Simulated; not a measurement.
# MoSe2: the cell at several levels of theory, part 3 of 3

Plane waves. Earlier steps stand in the parts before.

## (4) PBE-D4: cell and atoms

input.yaml reads:

```yaml
crystal:
  lattice:
    - [1.6413134859, 0.9476127829, 6.3302395699]
    - [-1.6413134859, 0.9476127829, 6.3302395699]
    - [0.0, -1.8952255658, 6.3302395699]
  atoms:
    - { symbol: Mo, position: [0.6668176433, 0.6668176433, 0.6668176433] }
    - { symbol: Se, position: [0.4214063037, 0.4214063037, 0.4214063037] }
    - { symbol: Se, position: [0.245443053, 0.245443053, 0.245443053] }
kpoints:
  mp_grid: { grid: [8, 8, 8] }
hamiltonian:
  xc: pbe
  dispersion: d4
scf:
  occupations: { method: fermi_dirac, width: 0.02 }
relax:
  f_tol: 0.005
  cell: {}
```

The run is started by

```sh
dft run input.yaml --threads 2 --pin off --max-ram 2211MiB --backend cpu --events-out ev --progress --plain --runs-dir out
```

What it wrote:

```text
Warning: RAYON_NUM_THREADS=2 ignored (pool sized by the plan → 2); use --threads N
basis.fft_grid_basis auto: the FFT boxes are laid along the combinations [[1, 0, -1], [0, 1, -1], [0, 0, 1]] of the cell's own vectors, 3.283, 3.283 and 6.608 Å long. The dense box has 24×24×45 points. Along the cell's own vectors, as sized, it would have 45×45×45, 3.52 times as many. Of the 6 symmetry operations that the crystal satisfies within crystal.symmetry.tolerance (time reversal apart; of a slab, those that keep its plane) the dense box along the cell's own vectors carries 6, and the one as laid loses 4 of those. basis.fft_grid_basis: typed keeps the cell's own vectors: state it where this run's energies or levels are differenced outside the engine with another run's, or held beside a run that keeps those vectors.
Engine: dft, aarch64-unknown-linux-gnu
Pseudopotentials: kind: paw
Pseudopotential: Mo, paw, valence charge 14, recommended cutoff 420 eV (normal), Mo.paw
Pseudopotential: Se, paw, valence charge 16, recommended cutoff 420 eV (normal), Se.paw
Functional definition: PBE
  parameter kappa = 0.804
  parameter beta = 0.06672455060314922
  exchange = pbe_x(kappa = kappa, mu = beta*pi^2/3)
  correlation = pbe_c(beta = beta)
Crystal: 3 atoms, lattice volume = 59.074 Å³
Basis set: ecut = 420 eV, 1179 PW (Γ), FFT grids on a1−a3, a2−a3, a3, exchange–correlation on 48×48×90 points (8 copies of the dense FFT grid, shifted against one another)
Bands: 28, of which v1, the nominal top of the filled ones, is band 23 counted from 1 (22 counted from 0)
Symmetry: 6 space group operations
Space group: R3m (ITA 160), of the structure as read, at distance tolerance 3.9e-5 Å
k-points: 65 of 512 (time reversal used)
Non-local potential: Mo, projectors of the file, l = 0: 3, l = 1: 2, l = 2: 2, l = 3: 1
Non-local potential: Se, projectors of the file, l = 0: 2, l = 1: 2, l = 2: 3, l = 3: 1
PAW form: soft (Blöchl's): semilocal exchange-correlation on the pseudo side does not see the compensation charge
PAW one-centre angular grid: Mo, 590 points (default); XC on 64 Gauss nodes
PAW one-centre angular grid: Se, 590 points (default); XC on 64 Gauss nodes
Initial density: superposition of atomic densities (neutral atoms: chi_scale 0, normalization atom), corrected by the library's trained network
Initial wavefunctions: pseudopotential atomic-orbital guess
Functional: x = pbe(κ = 0.804, μ = 0.2195149727645171), c = pbe(β = 0.06672455060314922)
SCF iter   1: F=—  HF=-15897.578328 eV  |F-HF|=—  |Δ(HF+E_count)|=         —  Δρ=5.10e-3  dr2=9.27e-3  ethr=1.77e-3  ⟨swp⟩=6.1  Hψ=7303  notcnv=0
preconditioner: auto → Resta (q_TF=auto, 2.617 Å⁻¹)  ε∞=6.6  [insulator: Δε(μ)=0.861 eV  Ē_g=8.644 eV  σ=0.020 eV  W_gap=1.00  n_scr=22 (ndim 8)  ℏωp=20.5 eV  f_vac=0.027  D(μ)=0.00/eV (n_scr^D=0)  ε∞_Penn≈6.6]
SCF iter   2: F=—  HF=-15897.582492 eV  |F-HF|=—  |Δ(HF+E_count)|=   4.16e-3  Δρ=2.94e-3  dr2=1.89e-3  ethr=2.02e-5  ⟨swp⟩=2.0  Hψ=3140  notcnv=0  defer=63
SCF iter   3: F=—  HF=-15897.583756 eV  |F-HF|=—  |Δ(HF+E_count)|=   1.26e-3  Δρ=1.59e-3  dr2=5.96e-4  ethr=4.12e-6  ⟨swp⟩=2.3  Hψ=2491  notcnv=0  defer=63
SCF iter   4: F=—  HF=-15897.584374 eV  |F-HF|=—  |Δ(HF+E_count)|=   6.18e-4  Δρ=1.11e-4  dr2=4.87e-6  ethr=1.30e-6  ⟨swp⟩=2.0  Hψ=2402  notcnv=0  defer=63
SCF iter   5: F=—  HF=-15897.584375 eV  |F-HF|=—  |Δ(HF+E_count)|=   9.19e-7  Δρ=4.82e-5  dr2=1.28e-6  ethr=1.06e-8  ⟨swp⟩=2.0  Hψ=3191  notcnv=0  defer=63
SCF iter   6: F=—  HF=-15897.584376 eV  |F-HF|=—  |Δ(HF+E_count)|=   1.43e-6  Δρ=1.71e-5  dr2=2.31e-7  ethr=2.77e-9  ⟨swp⟩=2.0  Hψ=3187  notcnv=0  defer=63
SCF iter   7: F=-15897.584377 eV  HF=-15897.584377 eV  |F-HF|=2.42e-8  |Δ(HF+E_count)|=   3.50e-7  Δρ=5.25e-6  dr2=2.23e-8  ethr=2.17e-10  ⟨swp⟩=4.2  Hψ=5958  notcnv=0
SCF 1 converged in 7 iterations: F = -15897.584377 eV  dr2 = 2.23e-8
relax step   1: F+E_penalty+E_count = -15897.58437665 eV  Δ(F+E_penalty+E_count) = +0.000e0 eV  max|allowed force component| = 3.207e-3 eV/Å  Δτ_max = 0.0000 Å  P = +0.342 GPa  Ω = 59.074 Å³  (7 SCF iters, dr2 threshold 1.00e-7 eV, accepted)
Crystal: 3 atoms, lattice volume = 60.121 Å³
Basis set: ecut = 420 eV, 1197 PW (Γ), FFT grids on a1−a3, a2−a3, a3, exchange–correlation on 48×48×90 points (8 copies of the dense FFT grid, shifted against one another)
Initial density: handed on by an earlier stage of this run
Initial wavefunctions: those handed on with the density
iter 1 solved again at ethr=1.08e-5 eV; its pass at ethr=3.10e-3 eV (dr2=4.99e-3 eV) is discarded
SCF iter   1: F=—  HF=-15897.584248 eV  |F-HF|=—  |Δ(HF+E_count)|=         —  Δρ=1.92e-3  dr2=4.60e-3  ethr=1.08e-5  ⟨swp⟩=1.4  Hψ=8981  notcnv=0
preconditioner: auto → Resta (q_TF=auto, 2.609 Å⁻¹)  ε∞=6.6  [insulator: Δε(μ)=0.906 eV  Ē_g=8.599 eV  σ=0.020 eV  W_gap=1.00  n_scr=22 (ndim 8)  ℏωp=20.3 eV  f_vac=0.036  D(μ)=0.00/eV (n_scr^D=0)  ε∞_Penn≈6.6]
SCF iter   2: F=—  HF=-15897.583484 eV  |F-HF|=—  |Δ(HF+E_count)|=   7.64e-4  Δρ=1.10e-3  dr2=8.73e-4  ethr=1.00e-5  ⟨swp⟩=2.0  Hψ=2333  notcnv=0
SCF iter   3: F=—  HF=-15897.583338 eV  |F-HF|=—  |Δ(HF+E_count)|=   1.46e-4  Δρ=5.20e-4  dr2=4.69e-4  ethr=1.90e-6  ⟨swp⟩=2.0  Hψ=2573  notcnv=0
SCF iter   4: F=—  HF=-15897.583299 eV  |F-HF|=—  |Δ(HF+E_count)|=   3.92e-5  Δρ=1.82e-4  dr2=2.38e-5  ethr=1.02e-6  ⟨swp⟩=2.0  Hψ=2170  notcnv=0
SCF iter   5: F=—  HF=-15897.583316 eV  |F-HF|=—  |Δ(HF+E_count)|=   1.72e-5  Δρ=4.13e-5  dr2=2.09e-6  ethr=5.17e-8  ⟨swp⟩=2.0  Hψ=3221  notcnv=0
SCF iter   6: F=—  HF=-15897.583315 eV  |F-HF|=—  |Δ(HF+E_count)|=   7.26e-7  Δρ=2.43e-5  dr2=5.47e-7  ethr=4.55e-9  ⟨swp⟩=2.0  Hψ=3249  notcnv=0
SCF iter   7: F=-15897.583316 eV  HF=-15897.583316 eV  |F-HF|=2.14e-9  |Δ(HF+E_count)|=   8.07e-7  Δρ=6.89e-6  dr2=3.00e-8  ethr=6.52e-10  ⟨swp⟩=4.9  Hψ=6689  notcnv=0
SCF 2 converged in 7 iterations: F = -15897.583316 eV  dr2 = 3.00e-8
relax step   2: F+E_penalty+E_count = -15897.58331604 eV  Δ(F+E_penalty+E_count) = +1.061e-3 eV  max|allowed force component| = 8.189e-2 eV/Å  Δτ_max = 0.0225 Å  P = -0.248 GPa  Ω = 60.121 Å³  energy of the carried Pulay correction = -1.471e-4 eV  (7 SCF iters, dr2 threshold 3.00e-7 eV, rejected (line search))
Crystal: 3 atoms, lattice volume = 59.487 Å³
iter 1 solved again at ethr=4.06e-6 eV; its pass at ethr=3.10e-3 eV (dr2=1.87e-3 eV) is discarded
SCF iter   1: F=—  HF=-15897.585236 eV  |F-HF|=—  |Δ(HF+E_count)|=         —  Δρ=1.21e-3  dr2=1.90e-3  ethr=4.06e-6  ⟨swp⟩=2.0  Hψ=8698  notcnv=0
preconditioner: auto → Resta (q_TF=auto, 2.614 Å⁻¹)  ε∞=6.6  [insulator: Δε(μ)=0.869 eV  Ē_g=8.617 eV  σ=0.020 eV  W_gap=1.00  n_scr=22 (ndim 8)  ℏωp=20.4 eV  f_vac=0.030  D(μ)=0.00/eV (n_scr^D=0)  ε∞_Penn≈6.6]
SCF iter   2: F=—  HF=-15897.584920 eV  |F-HF|=—  |Δ(HF+E_count)|=   3.16e-4  Δρ=7.01e-4  dr2=3.59e-4  ethr=4.06e-6  ⟨swp⟩=2.0  Hψ=2300  notcnv=0
SCF iter   3: F=—  HF=-15897.584856 eV  |F-HF|=—  |Δ(HF+E_count)|=   6.40e-5  Δρ=3.26e-4  dr2=1.87e-4  ethr=7.81e-7  ⟨swp⟩=2.0  Hψ=2340  notcnv=0
SCF iter   4: F=—  HF=-15897.584839 eV  |F-HF|=—  |Δ(HF+E_count)|=   1.70e-5  Δρ=1.16e-4  dr2=9.01e-6  ethr=4.07e-7  ⟨swp⟩=2.0  Hψ=2053  notcnv=0
SCF iter   5: F=—  HF=-15897.584839 eV  |F-HF|=—  |Δ(HF+E_count)|=   6.61e-7  Δρ=2.14e-5  dr2=5.71e-7  ethr=1.96e-8  ⟨swp⟩=2.5  Hψ=3020  notcnv=0
SCF iter   6: F=—  HF=-15897.584841 eV  |F-HF|=—  |Δ(HF+E_count)|=   1.77e-6  Δρ=1.38e-5  dr2=1.68e-7  ethr=1.24e-9  ⟨swp⟩=2.0  Hψ=3250  notcnv=0
SCF iter   7: F=—  HF=-15897.584841 eV  |F-HF|=—  |Δ(HF+E_count)|=   2.06e-7  Δρ=3.86e-6  dr2=9.96e-9  ethr=3.65e-10  ⟨swp⟩=2.0  Hψ=2404  notcnv=0
SCF iter   8: F=—  HF=-15897.584841 eV  |F-HF|=—  |Δ(HF+E_count)|=   1.39e-8  Δρ=9.05e-7  dr2=6.33e-10  ethr=2.17e-11  ⟨swp⟩=3.0  Hψ=3291  notcnv=0
SCF iter   9: F=—  HF=-15897.584841 eV  |F-HF|=—  |Δ(HF+E_count)|=   1.42e-9  Δρ=2.56e-7  dr2=5.25e-11  ethr=1.38e-12  ⟨swp⟩=2.0  Hψ=2406  notcnv=0
SCF iter  10: F=-15897.584841 eV  HF=-15897.584841 eV  |F-HF|=2.91e-11  |Δ(HF+E_count)|=  6.37e-11  Δρ=1.24e-7  dr2=1.72e-11  ethr=1.00e-12  ⟨swp⟩=6.0  Hψ=8906  notcnv=0
SCF 3 converged in 10 iterations: F = -15897.584841 eV  dr2 = 1.72e-11
relax step   3: F+E_penalty+E_count = -15897.58484074 eV  Δ(F+E_penalty+E_count) = -4.641e-4 eV  max|allowed force component| = 3.693e-3 eV/Å  Δτ_max = 0.0082 Å  P = +0.018 GPa  Ω = 59.487 Å³  energy of the carried Pulay correction = -5.878e-5 eV  (10 SCF iters, accepted)
Crystal: 3 atoms, lattice volume = 59.550 Å³
iter 1 solved again at ethr=3.43e-8 eV; its pass at ethr=3.10e-3 eV (dr2=1.58e-5 eV) is discarded
SCF iter   1: F=—  HF=-15897.584870 eV  |F-HF|=—  |Δ(HF+E_count)|=         —  Δρ=1.69e-4  dr2=1.26e-5  ethr=3.43e-8  ⟨swp⟩=3.1  Hψ=9176  notcnv=0
preconditioner: auto → Resta (q_TF=auto, 2.613 Å⁻¹)  ε∞=6.6  [insulator: Δε(μ)=0.883 eV  Ē_g=8.616 eV  σ=0.020 eV  W_gap=1.00  n_scr=22 (ndim 8)  ℏωp=20.4 eV  f_vac=0.032  D(μ)=0.00/eV (n_scr^D=0)  ε∞_Penn≈6.6]
SCF iter   2: F=—  HF=-15897.584865 eV  |F-HF|=—  |Δ(HF+E_count)|=   4.92e-6  Δρ=9.07e-5  dr2=3.84e-6  ethr=2.74e-8  ⟨swp⟩=1.4  Hψ=1989  notcnv=0
SCF iter   3: F=—  HF=-15897.584865 eV  |F-HF|=—  |Δ(HF+E_count)|=   2.91e-7  Δρ=3.48e-5  dr2=1.58e-6  ethr=8.36e-9  ⟨swp⟩=3.0  Hψ=3202  notcnv=0
SCF iter   4: F=—  HF=-15897.584864 eV  |F-HF|=—  |Δ(HF+E_count)|=   1.38e-7  Δρ=1.26e-5  dr2=1.06e-7  ethr=3.45e-9  ⟨swp⟩=2.0  Hψ=1929  notcnv=0
SCF iter   5: F=-15897.584864 eV  HF=-15897.584864 eV  |F-HF|=1.81e-9  |Δ(HF+E_count)|=   4.62e-8  Δρ=2.57e-6  dr2=9.61e-9  ethr=7.42e-11  ⟨swp⟩=4.2  Hψ=6532  notcnv=0
SCF 4 converged in 5 iterations: F = -15897.584864 eV  dr2 = 9.61e-9
relax step   4: F+E_penalty+E_count = -15897.58486443 eV  Δ(F+E_penalty+E_count) = -2.369e-5 eV  max|allowed force component| = 4.336e-3 eV/Å  Δτ_max = 0.0019 Å  P = +0.009 GPa  Ω = 59.550 Å³  energy of the carried Pulay correction = -6.791e-5 eV  (5 SCF iters, dr2 threshold 3.41e-8 eV, accepted)
Crystal: 3 atoms, lattice volume = 59.560 Å³
iter 1 solved again at ethr=2.86e-9 eV; its pass at ethr=3.10e-3 eV (dr2=1.31e-6 eV) is discarded
SCF iter   1: F=—  HF=-15897.584870 eV  |F-HF|=—  |Δ(HF+E_count)|=         —  Δρ=4.20e-5  dr2=1.17e-6  ethr=2.86e-9  ⟨swp⟩=3.0  Hψ=9398  notcnv=0
preconditioner: auto → Resta (q_TF=auto, 2.613 Å⁻¹)  ε∞=6.6  [insulator: Δε(μ)=0.885 eV  Ē_g=8.616 eV  σ=0.020 eV  W_gap=1.00  n_scr=22 (ndim 8)  ℏωp=20.4 eV  f_vac=0.032  D(μ)=0.00/eV (n_scr^D=0)  ε∞_Penn≈6.6]
SCF iter   2: F=—  HF=-15897.584867 eV  |F-HF|=—  |Δ(HF+E_count)|=   2.39e-6  Δρ=2.42e-5  dr2=2.84e-7  ethr=2.55e-9  ⟨swp⟩=1.1  Hψ=1826  notcnv=0
SCF iter   3: F=—  HF=-15897.584867 eV  |F-HF|=—  |Δ(HF+E_count)|=   1.95e-8  Δρ=1.16e-5  dr2=1.06e-7  ethr=6.16e-10  ⟨swp⟩=2.6  Hψ=2457  notcnv=0
SCF iter   4: F=-15897.584867 eV  HF=-15897.584867 eV  |F-HF|=2.43e-9  |Δ(HF+E_count)|=   2.36e-9  Δρ=2.45e-6  dr2=3.73e-9  ethr=1.61e-11  ⟨swp⟩=3.4  Hψ=7363  notcnv=0
SCF 5 converged in 4 iterations: F = -15897.584867 eV  dr2 = 3.73e-9
relax step   5: F+E_penalty+E_count = -15897.58486730 eV  Δ(F+E_penalty+E_count) = -2.869e-6 eV  max|allowed force component| = 7.375e-4 eV/Å  Δτ_max = 0.0003 Å  P = -0.003 GPa  Ω = 59.560 Å³  energy of the carried Pulay correction = -6.955e-5 eV  (4 SCF iters, dr2 threshold 7.41e-9 eV, accepted)
Initial wavefunctions: pseudopotential atomic-orbital guess (no wavefunctions were taken with the density)
iter 1 solved again at ethr=1.80e-7 eV; its pass at ethr=3.10e-3 eV (dr2=8.28e-5 eV) is discarded
SCF iter   1: F=—  HF=-15897.584194 eV  |F-HF|=—  |Δ(HF+E_count)|=         —  Δρ=3.17e-4  dr2=1.29e-6  ethr=1.80e-7  ⟨swp⟩=3.6  Hψ=11742  notcnv=0
SCF iter   2: F=—  HF=-15897.584746 eV  |F-HF|=—  |Δ(HF+E_count)|=   5.52e-4  Δρ=1.61e-4  dr2=3.39e-7  ethr=2.81e-9  ⟨swp⟩=2.1  Hψ=2411  notcnv=0
SCF iter   3: F=—  HF=-15897.584936 eV  |F-HF|=—  |Δ(HF+E_count)|=   1.90e-4  Δρ=1.27e-5  dr2=1.35e-7  ethr=7.36e-10  ⟨swp⟩=2.1  Hψ=2375  notcnv=0
SCF iter   4: F=—  HF=-15897.584937 eV  |F-HF|=—  |Δ(HF+E_count)|=   4.53e-7  Δρ=1.91e-6  dr2=1.64e-9  ethr=2.94e-10  ⟨swp⟩=2.0  Hψ=1917  notcnv=0
SCF iter   5: F=—  HF=-15897.584937 eV  |F-HF|=—  |Δ(HF+E_count)|=   1.86e-8  Δρ=6.57e-7  dr2=7.47e-10  ethr=3.58e-12  ⟨swp⟩=2.5  Hψ=3186  notcnv=0
SCF iter   6: F=—  HF=-15897.584937 eV  |F-HF|=—  |Δ(HF+E_count)|=  4.87e-10  Δρ=3.48e-7  dr2=1.98e-10  ethr=1.62e-12  ⟨swp⟩=2.0  Hψ=2259  notcnv=0
SCF iter   7: F=-15897.584937 eV  HF=-15897.584937 eV  |F-HF|=0.00e0  |Δ(HF+E_count)|=  1.86e-10  Δρ=6.40e-8  dr2=3.41e-12  ethr=1.00e-12  ⟨swp⟩=4.4  Hψ=8883  notcnv=0
SCF 6 converged in 7 iterations: F = -15897.584937 eV  dr2 = 3.41e-12
relax step   6: F+E_penalty+E_count = -15897.58493669 eV  Δ(F+E_penalty+E_count) = -6.939e-5 eV  max|allowed force component| = 7.597e-4 eV/Å  Δτ_max = 0.0000 Å  P = -0.004 GPa  Ω = 59.560 Å³  stress off target by 3.78e-3 GPa  SCF on the basis re-selected at this cell (its energy is not comparable with the rows above)  (7 SCF iters)
basis re-selected at this cell: Δ(F+E_penalty+E_count) = -6.939e-5 eV, ΔP = -0.001 GPa vs the last step (what re-selecting the basis moved, of the pressure what is left beyond the Pulay correction that the steps carried, after the strain that the cell walked since its last selection, with what the two solves' SCF thresholds leave and, on support functions, any second-order correction that the steps lacked; it is no measure of the basis error at this ecutwfc). This SCF's stress stands 3.78e-3 GPa from its target on what of the cell is left free (relax.cell.stress_tol is 5.00e-2 GPa) and its largest allowed force component is 7.60e-4 eV/Å (relax.f_tol is 5.00e-3 eV/Å): within both
SCF converged after 7 iterations
Free energy (F): -15897.584937 eV
Harris-Foulkes:  -15897.584937 eV  (|F-HF|=0.00e0)
Internal energy: -15897.584937 eV  (E = F + TS)
E sigma→0 (E₀):  -15897.584937 eV
Fermi energy:    13.194911 eV
--- Per-component energies (eV) ---
  E_band       = -800.920937
  E_kinetic    = 680.178792
  E_local      = -5754.675705  (includes V_loc(G=0)·N_el)
  E_nonlocal   = -1047.856115
  E_hartree    = 2727.558940
  E_xc         = -393.219872
  E_vxc        = -427.190084  (∫ρ·V_xc dr)
  E_paw        = -7024.152122  (= ΣΔE_a)
  E_vpaw       = 293.505454  (= ΣTr[D̂ρ^β])
  E_aug_tail   = -0.001133  (compensation charges beyond the density's cutoff)
  E_ewald      = -5083.987668
  E_disp       = -1.430053  (pairwise vdW)
  E_smearing   = -0.000000  (= −TS)
  E_closure    = 0.000000  (closes the sum)
  Σ components = -15897.584937   (vs F -15897.584937, Δ=0.00e0)
--- Forces (eV/Å), atoms counted from 1 ---
  atom   1  Mo     0.00000000    -0.00000000     0.00005318
  atom   2  Se    -0.00000000     0.00000000    -0.00075970
  atom   3  Se     0.00000000    -0.00000000     0.00070655
  max |Σ_I F_I| component: 4.02e-8 eV/Å
--- Stress (GPa, compression-positive) ---
       -0.003716       0.000000      -0.000000
        0.000000      -0.003716      -0.000000
       -0.000000      -0.000000      -0.003780
  P = ⅓ Tr σ = -0.0037 GPa (-0.037 kbar)
--- Relaxed structure (5 steps of the walk, 4 accepted, 1 SCFs on fresh bases) ---
  F+E_penalty+E_count = -15897.58493669 eV   max|allowed force component| = 7.597e-4 eV/Å   (the final SCF, on the basis selected at the relaxed cell)
  cell:  # Å, volume = 59.5602 Å³
    - [1.6429690709157276, 0.9485686353634257, 6.369519355194656]
    - [-1.6429690709157276, 0.9485686353634257, 6.369519355194656]
    - [-1.8744237182987335e-34, -1.8971372707268503, 6.369519355194656]
  atoms:
    - { symbol: Mo, position: [0.6668142632704662, 0.6668142632704662, 0.6668142632704662] }
    - { symbol: Se, position: [0.4208624763014242, 0.4208624763014242, 0.42086247630142415] }
    - { symbol: Se, position: [0.24599026042810923, 0.24599026042810923, 0.24599026042810926] }
```

Wall time 26 s (2 threads of Arm Neoverse V1, shared host); peak memory 0.38 GiB.

Ionic steps:

```
step  energy change (meV/atom)  largest force (eV/Å)  pressure (GPa)  volume (Å³/atom)
   1                       0.0                0.0032            0.34            19.691
  2*                       0.4                0.0819           -0.25            20.040
   3                      -0.2                0.0037            0.02            19.829
   4                      -0.2                0.0043            0.01            19.850
   5                      -0.2                0.0007            0.00            19.853
   6                      -0.2                0.0008            0.00            19.853
```

A star marks a trial step that the optimiser took back.

The table lists every geometry solved, with passes on a fresh basis, whose energies don't compare exactly with the rows above.

```
                       before   after   change
                a (Å)   3.283   3.286  +0.10 %
                c (Å)  18.991  19.109  +0.62 %
     volume (Å³/atom)  19.691  19.853  +0.82 %
shortest distance (Å)   2.526   2.527  +0.06 %
          space group     R3m     R3m     same
```

## (5) Results

The summary covers parts 1 to 3.

```
       level  a (Å)   c (Å)  volume (Å³/atom)  space group  SCF geometries
  PBE-D3(BJ)  3.283  18.991            19.691          R3m               8
r2SCAN+rVV10  3.308  19.599            20.641          R3m               7
      PBE-D4  3.286  19.109            19.853          R3m               6
```

In words: From the start to the first minimum the volume moved by -9.8 %. PBE-D3(BJ) gives the smallest cell and r2SCAN+rVV10 the largest; they differ by 4.8 % in volume, a mean of 1.6 % in length.
